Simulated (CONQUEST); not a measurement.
The system is SnO2 (Cassiterite).

```
Sn O
1.0
     3.18650    0.00000    0.00000
     0.00000    4.73800    0.00000
     0.00000    0.00000    4.73800
Sn O
2 4
Cartesian
  1.5933 2.3690 2.3690
  0.0000 0.0000 0.0000
  1.5933 0.9140 0.9140
  0.0000 3.2830 1.4550
  1.5933 3.8240 3.8240
  0.0000 1.4550 3.2830
```

* Program: CONQUEST 1.3
* Task: single point
* Functional: PBE
* Potentials or basis: PseudoDojo NC PBE, SZ, grid cutoff 150 Ha
* k mesh: 8 × 6 × 6
* Occupations: fermi-dirac, width 0.05 eV
* Spin: no spin polarisation

On this cell: pressure 29.0 GPa; largest force 0.508 eV/Å; band gap on the k mesh 0.25 eV, direct.

The same run follows on a disturbed copy (atoms moved at random, drawn with an rms of 0.05 Å):

```
CELL_PARAMETERS angstrom
3.18650 0.00000 0.00000
0.00000 4.73800 0.00000
0.00000 0.00000 4.73800
ATOMIC_POSITIONS crystal
Sn 0.49746 0.50951 0.49864
Sn 0.99823 0.00615 0.00976
O 0.50555 0.19471 0.19258
O 0.00342 0.69922 0.30269
O 0.50986 0.81229 0.79193
O 0.98763 0.30649 0.69155
```

Question: What does the disturbed cell give?

Answer: The energy moves by +19.2 meV/atom; pressure 28.8 GPa; largest force 2.115 eV/Å; band gap on the k mesh 0.14 eV, direct.

Forces in eV/Å, atoms in the order of the input:
```
Sn  -0.144 -1.112  0.024
Sn   0.786 -0.251 -1.947
O   -0.519  0.889  0.780
O   -0.241 -0.286 -0.106
O   -0.508  0.825  1.147
O    0.650 -0.039  0.106
```

Stress tensor (GPa, compression positive):
```
38.93 -1.28  1.21
-1.28 24.17  0.12
 1.21  0.12 23.33
```

Caveats: the atomic basis is small; spin-orbit coupling is left out, which moves the levels of the heavy elements; the basis of atomic orbitals isn't converged, which shifts pressures, moduli and gaps; the pressure on the cell as given is tens of GPa (some runs).

A k mesh can miss the band edges.

Timing: of two timed runs behind this (PBE single point), the shorter needed 20 s of wall time and the longer 25 s, on one thread of Intel Xeon Platinum 8488C (Sapphire Rapids). Launch command: `Conquest`. The hosts were shared, so the times are rough.
